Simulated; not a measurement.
Here is a calculation.

input.yaml

```yaml
crystal:
  lattice:
    - [1.74869876, 1.0096117, 6.82700128]
    - [-1.74869876, 1.0096117, 6.82700128]
    - [0.0, -2.0192234, 6.82700128]
  atoms:
    - { symbol: Cr, position: [0.0, 0.0, 0.0], spin: 4.5 }
    - { symbol: Ag, position: [0.156, 0.156, 0.156] }
    - { symbol: S, position: [0.2713, 0.2713, 0.2713] }
    - { symbol: S, position: [0.7341, 0.7341, 0.7341] }
hamiltonian:
  xc: pbe
  pseudopotentials: { kind: paw }
magnetization:
  spin_polarized: true
kpoints:
  mp_grid: { grid: [9, 9, 9] }
scf:
  occupations: { method: fermi_dirac, width: 0.05 }
output:
  forces: true
  stress: true
  eigenvalues: true
```

Potentials or basis: built-in PAW.

Launch:

```bash
$ dft run input.yaml --threads 2 --pin off --max-ram 5120MiB --backend cpu --events-out ev --progress --plain --runs-dir out
```

Q: Estimate the absolute moment.

A: 3.26 μB per cell.

Q: Predict the pressure.

A: 1.1 GPa.

Q: What does it give for the site moments?

A: Cr +2.66; Ag +0.01; S -0.06, -0.02 μB.

Q: Predict the band gap on the k mesh.

A: 0.75 eV, indirect (least direct gap 0.90 eV).

Forces in eV/Å, atoms in the order of the input:
```
Cr   0.000  0.000  0.077
Ag   0.000  0.000 -0.388
S    0.000  0.000  0.542
S    0.000  0.000 -0.232
```

Caveat: odd divisions of the mesh miss points on the zone boundary, where band edges often lie, so the gap on the mesh can be too wide; a cell with one magnetic atom can't hold antiferromagnetic order, which such compounds often take. A k mesh can miss the band edges.

Time and hardware: the PBE single point behind this (4 atoms in its input) took 20 s of wall time on 2 threads of Arm Neoverse V2, with a peak memory of 0.54 GiB. The host was shared, and the program was a development build.
